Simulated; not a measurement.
## Is this NiO₂ result the lowest state?

We look at NiO₂: the coordinates of a database entry, unrelaxed (space group C2/m, primitive cell doubled), with 6 atoms per cell. Forces or pressure are large there, so the entry is far from the computed equilibrium and may be faulty or of a sample under other conditions, or the chosen U doesn't suit it. Source: COD entry 1522025; the sample's temperature and pressure aren't taken into account, and it need not be the stable phase.

Computed with DFT, PBE+U, PAW, plane waves, scalar-relativistic (development build ahead of 0.2.0).

```yaml
crystal:
  lattice:
    - [-2.4377, 1.40705, 0.0]
    - [-0.83038, -1.40705, -4.52531]
    - [-4.04502, -1.40705, 4.52531]
  atoms:
    - { symbol: Ni, position: [0.0, 0.0, 0.0], spin: 1.0 }
    - { symbol: Ni, position: [0.0, 0.5, 0.5], spin: -1.0 }
    - { symbol: O, position: [0.262, 0.5155, 0.7465] }
    - { symbol: O, position: [0.262, 0.0155, 0.2465] }
    - { symbol: O, position: [0.738, 0.9845, 0.7535] }
    - { symbol: O, position: [0.738, 0.4845, 0.2535] }
magnetization:
  spin_polarized: true
hamiltonian:
  xc: pbe
  pseudopotentials: { kind: paw }
  hubbard: { sites: [{ species: Ni, l: d, u_eff: 6.2 }] }
basis:
  ecutwfc: 420
kpoints:
  mp_grid: { grid: [9, 5, 5] }
scf:
  occupations: { method: fermi_dirac, width: 0.05 }
  lower_state_search: "off"
output:
  forces: true
  stress: true
  write_density: true
  write_potential: true
  elf: true
  volumetric_format: npy
```

Launched as:
```sh
dft run input.yaml --threads 2 --pin off --max-ram 5120MiB --backend cpu --events-out ev --progress --plain --runs-dir out
```

It took 40 s on 2 threads of Intel(R) Xeon(R) Platinum 8259CL CPU @ 2.50GHz (Skylake/Cascade Lake) (shared host), peak memory 0.84 GiB.

The end of the output:

```
SCF converged after 25 iterations
Magnetization: 0.0000 μB (30.0000 up, 30.0000 down)
Absolute magnetization: 1.3829 μB (∫|ρ↑−ρ↓|, with the PAW one-centre terms)
Spin contamination: 0.1988 ħ² per cell (⟨S²⟩ above its minimum at these occupations)
Per-site moments (μB) at R_I (Å): [(0.4036, 0.7929), (-0.4036, 0.7929), (0.0797, 0.7929), (-0.0797, 0.7929), (-0.0797, 0.7929), (0.0797, 0.7929)]
Free energy (F): -13936.701744 eV
Harris-Foulkes:  -13936.701744 eV  (|F-HF|=6.58e-9)
Internal energy: -13936.701718 eV  (E = F + TS)
E sigma→0 (E₀):  -13936.701731 eV
Entropy (-TS):   -0.000027 eV (-0.004 meV/atom)
Fermi energy:    7.349237 eV
--- Forces (eV/Å), atoms counted from 1 ---
  atom   1  Ni     0.00000000     0.00000000     0.00000000
  atom   2  Ni     0.00000000     0.00000000     0.00000000
  atom   3  O      0.23587880    -0.01405205    -1.46467797
  atom   4  O      0.23587040    -0.01406395    -1.46470253
  atom   5  O     -0.23587040     0.01406395     1.46470253
  atom   6  O     -0.23587880     0.01405205     1.46467797
--- Stress (GPa, compression-positive) ---
       -6.166070      -0.221426       2.482984
       -0.221422      -4.599092      -0.145251
        2.482969      -0.145259     -11.748736
  P = ⅓ Tr σ = -7.5046 GPa (-75.046 kbar)
```

A static U favours moments and orbital order; the result depends on U and need not be the measured state.

Site moments are taken inside atomic spheres and don't add up to the total.

Eigenvalues of the Hubbard occupation matrices: Ni1 up 0.65 0.68 0.99 1.00 1.00, down 0.44 0.47 0.99 0.99 1.00; Ni2 up 0.44 0.47 0.99 0.99 1.00, down 0.65 0.68 0.99 1.00 1.00.

Question: Would you trust this as the ground state? If a lower solution is known, describe it.

Answer: No. A state 9.1 meV/atom (0.054 eV per cell) lower exists in this cell: parallel moments on the metal, largely cancelled by opposed main-group moments, site moments Ni1 0.70, Ni2 0.70, O3 -0.33, O4 -0.33, O5 -0.33, O6 -0.33 μB, total 0.00 μB per cell, a gap of 0.13 eV on the k-mesh. It was reached from: parallel moments, default search for lower states [Ni1 2.00, Ni2 2.00 μB]; the moments in brackets, symmetry off, plain SCF [Ni1 0.06, Ni2 0.06 μB]. Its occupation eigenvalues are Ni1 up 0.73 0.75 0.99 0.99 0.99, down 0.36 0.38 1.00 1.00 1.00; Ni2 up 0.73 0.75 0.99 0.99 0.99, down 0.36 0.38 1.00 1.00 1.00. The wrong state matters: the pressure is -3.9 GPa there against -7.5 GPa here, and forces differ by up to 0.22 eV/Å (largest force 1.27 there, 1.48 eV/Å here). States within about 5 meV/atom are too close for this mesh, smearing and search to settle their order. This multiple of the primitive cell fits some opposed orders; other multiples fit others. Orders that need a larger cell or non-collinear spins weren't tried.
